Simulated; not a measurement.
Level of theory: DFT PBE, scalar-relativistic, plane waves, PAW. All cells share a 420 eV cutoff and Γ-centred k meshes spaced at most 0.3 Å⁻¹ (0.19 for metals, 2π included).

Temperature and zero-point effects are left out. Only the structures computed here compete, so a lower one can exist. The k mesh leaves about 4 meV/atom of noise in metals. No run is spin-polarised.

3 distinct structures were compared, and only named types are asked about.

(1) Which is lower for V3P, the Cu3Au (L1_2) or the BiF3 (D0_3) structure, and by how much?

## Answers

(1) The Cu3Au (L1_2) structure, by 143 meV/atom. It takes 12.6 Å³/atom against 12.4.

Cost: 5 of the runs behind this (PBE cell relaxation) took 8.2 s to 5.4 min of wall time each (median 14 s), on 1 to 4 threads of various Arm Neoverse and Intel Xeon processors (where recorded). Some shared hosts; development build.
